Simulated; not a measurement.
# Al2InN3: further runs on the relaxed cell

An exercise on one series of results from a longer session: the logs are not shown, and one member is left open.

Program: an electronic-structure code. Level of theory: DFT PBEsol, scalar-relativistic, plane waves, PAW. These are calculated values, not measurements.

1 further run of the same task is left out (set aside as unsound or not needed). Runs told in other sessions of the task aren't counted.

**The structure to begin with**

The structure is orthorhombic, space group Cmc2_1 (No. 36). The conventional cell has a = 9.757 Å, b = 5.611 Å, c = 5.207 Å, α = 90.00°, β = 90.00°, γ = 90.00°. Around Al (site symmetry 1) lie 4 N at 1.89 to 1.90 Å. Around In (site symmetry m) lie 4 N at 2.16 to 2.18 Å. Around N (site symmetry 1) lie 3 Al at 1.89 to 1.90 Å and 1 In at 2.16 Å. N (site symmetry m) is surrounded by 2 Al at 1.89 Å and 2 In at 2.16 to 2.18 Å.

Structure file:

```xyz
12
Lattice="4.8786 -2.8055 0.0000 4.8786 2.8055 0.0000 0.0000 0.0000 5.2074" Properties=species:S:1:pos:R:3 pbc="T T T"
Al    1.6732    0.9175    5.1639
Al    8.0840    0.9175    5.1639
Al    8.0840   -0.9175    2.5603
Al    1.6732   -0.9175    2.5603
In    4.8786    0.9978    5.1405
In    4.8786   -0.9978    2.5368
N     1.7992    0.8361    1.8551
N     7.9580    0.8361    1.8551
N     7.9580   -0.8361    4.4588
N     1.7992   -0.8361    4.4588
N     4.8786    1.1222    2.1092
N     4.8786   -1.1222    4.7129
```

It goes back to an entry of the Materials Project, which need not be the stable form.

It is the result of an earlier relaxation at this level (volume 11.88 Å³/atom; gap on the mesh: 2.25 eV).

Set-up of the first run:

input.yaml reads:

```yaml
crystal:
  lattice:
    - [4.8293085848, -2.7771313324, 0.0]
    - [4.8293085848, 2.7771313324, 0.0]
    - [0.0, 0.0, 5.1547694066]
  atoms:
    - { symbol: Al, position: [0.0079566436, 0.3350048702, 0.9916587942] }
    - { symbol: Al, position: [0.6649951298, 0.9920433564, 0.9916587942] }
    - { symbol: Al, position: [0.9920433564, 0.6649951298, 0.4916587942] }
    - { symbol: Al, position: [0.3350048702, 0.0079566436, 0.4916587942] }
    - { symbol: In, position: [0.3221647631, 0.6778352369, 0.9871632694] }
    - { symbol: In, position: [0.6778352369, 0.3221647631, 0.4871632694] }
    - { symbol: "N", position: [0.0353888605, 0.3333966179, 0.3562396749] }
    - { symbol: "N", position: [0.6666033821, 0.9646111395, 0.3562396749] }
    - { symbol: "N", position: [0.9646111395, 0.6666033821, 0.8562396749] }
    - { symbol: "N", position: [0.3333966179, 0.0353888605, 0.8562396749] }
    - { symbol: "N", position: [0.2999935022, 0.7000064978, 0.4050397625] }
    - { symbol: "N", position: [0.7000064978, 0.2999935022, 0.9050397625] }
basis:
  ecutwfc: 420
kpoints:
  mp_grid: { grid: [6, 6, 6] }
hamiltonian:
  xc: pbesol
scf:
  occupations: { method: gaussian, width: 0.02 }
output:
  forces: true
  stress: true
  eigenvalues: true
relax:
  adjacent_minimum: "off"
  f_tol: 0.01
  max_steps: 30
  cell: { stress_tol: 0.1, fix: [volume] }
```

Started as:

```console
dft run input.yaml --threads 2 --pin off --max-ram 5120MiB --backend cpu --events-out ev --progress --plain --runs-dir out
```

Among the steps run: The cell scaled to 0.97 of its volume; Volume × 1.03; Point at V/V0 = 0.94; The cell scaled to 1.06 of its volume; Point at V/V0 = 0.91; Point at V/V0 = 1.10; The cell scaled to 0.88 of its volume.

One table of the session follows, with a row left open; its other results are not shown here.

It belongs to the step «Fit of the equation of state». 

| volume (Å³/atom) | energy above the lowest point (meV/atom) | pressure (GPa) | gap on the mesh (eV) |
| --- | --- | --- | --- |
| 10.453 | 118.0 | 29.50 | 2.96 |
| 10.810 | 62.8 | 20.35 | 2.77 |
| 11.166 | 26.5 | 12.51 | 2.59 |
| 11.522 | 6.3 | 5.78 | 2.42 |
| 11.879 | 0.0 | 0.01 | 2.25 |
| 12.235 | ? | ? | ? |
| 12.591 | 21.5 | -9.20 | 1.92 |
| 13.067 | 56.0 | -13.93 | 1.72 |

Q: Estimate the row for volume (Å³/atom) = 12.235 from the others.

Worked estimate for «energy above the lowest point (meV/atom)». A straight line through the neighbours (11.879, 0.0) and (12.591, 21.5) gives 0.0 + (21.5 − 0.0) × (12.235 − 11.879) / (12.591 − 11.879) = 10.8; a parabola fitted to 4 rows on both sides gives 5.8.

The run gave: energy above the lowest point (meV/atom): 5.6; pressure (GPa): -4.94; gap on the mesh (eV): 2.08. In «energy above the lowest point (meV/atom)» the line misses by +5.2 and the parabola by +0.2.

Run times: 7 of the runs behind this (PBEsol fixed-volume relaxation; inputs of 12 atoms) took 1.9 to 2.5 min of wall time each (median 2.2 min), on 2 threads of Intel Xeon at 2.5 GHz (Skylake/Cascade Lake). The hosts were shared, so the times are rough. The program was a development build.
